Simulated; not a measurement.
This script for a comparison of functionals at one structure of CdTe, space group P3_121 with the Python package of the program (0.2.0) holds a mistake.

Input file `cdte.vasp`:
```text
CdTe
1.0
   4.62402630    0.00000000    0.00000000
  -2.31201315    4.00452425    0.00000000
   0.00000000    0.00000000   10.50007221
Cd Te
3 3
Direct
   0.50611659    0.00000000    0.33333333
   0.00000000    0.50611659    0.66666667
   0.49388341    0.49388341    0.00000000
   0.50264254    0.00000000    0.83333333
   0.00000000    0.50264254    0.16666667
   0.49735746    0.49735746    0.50000000
```

`run_xc.py`:
```python
# -*- coding: utf-8 -*-
'''One structure of CdTe under several functionals.'''

import dft as az
from ase.io import read


def main():
    atoms = read('cdte.vasp', format='vasp')
    system = az.Crystal.from_ase(atoms)

    calc = (
        system.calculation()
        .kpoints(6, 6, 2, center='gamma')
        .occupations('fixed')
        .stress()
    )

    rows = []
    for value in ['pbesol', 'blyp', 'lda']:
        report = calc.functional(value).run().report
        rows.append((value, report['free_energy_ev'] / len(report['lattice']['sites']), report['n_iterations'], sum(report['stress_gpa'][i][i] for i in range(3)) / 3, report['n_kpoints']))

    print('  functional   F/atom (eV)    iterations       P (GPa)      k-points')
    for row in rows:
        print(f'{str(row[0]):>12s}  {row[1]:12.5f}  {row[2]:12d}  {row[3]:12.3f}  {row[4]:12d}')


if __name__ == '__main__':
    main()
```

```console
$ python run_xc.py
DeckWarning: basis.ecutwfc = 420 eV, auto-derived from the records' recommended cutoffs: set by Cd (normal level)
RunWarning: iter 1: σ=0 fill of 54 bands saw a band overlap (occupied 8.1262 eV > unoccupied 8.0847 eV) — on an unconverged iterate often a transient of an unconverged empty band; one that stands at [...]
RunWarning: the bands overlap at the fill by count (54 filled at each k-point of a channel): the highest filled level, 8.068138 eV at k-index 1, stands 0.0468 eV over the lowest empty one, 8.021295 [...]
  functional   F/atom (eV)    iterations       P (GPa)      k-points
      pbesol   -7543.06606             7        -2.610            14
        blyp   -7634.01232             6         2.746            14
         lda   -7472.77421             7        -4.131            14
```
(Warnings from the package without file and line, shortened, repeats left out.)

The script ran to its end, but the result can't be trusted. Why?

The fault: fixed occupations, though the bands overlap at this level of theory. Mended:

```diff
--- before
+++ after
@@ -14,3 +14,3 @@
         .kpoints(6, 6, 2, center='gamma')
-        .occupations('fixed')
+        .occupations('fermi_dirac', width=0.1)
         .stress()
```

After the fix:

```console
$ python run_xc.py
DeckWarning: basis.ecutwfc = 420 eV, auto-derived from the records' recommended cutoffs: set by Cd (normal level)
  functional   F/atom (eV)    iterations       P (GPa)      k-points
      pbesol   -7543.06742             7        -2.615            14
        blyp   -7634.01371             7         2.741            14
         lda   -7472.77554             7        -4.131            14
```
(Warnings from the package without file and line.)

Notes:
- BLYP can be off by several per cent in the lattices of metals, and by several GPa in the pressure at a fixed cell.
- The mesh is modest for a metal, so energies can be off by several to tens of meV an atom and pressures by half a GPa or more; differences at equal mesh fare better.
- Pressure is positive in compression.
- The structure comes from a database of computed cells and needn't be a stable or known phase.
- Total energies of different functionals can't be compared; pressures, moments and gaps at this one structure can.
- The whole script took 38 s on 1 thread of Arm Neoverse V1 (shared host), peak memory 0.56 GiB.
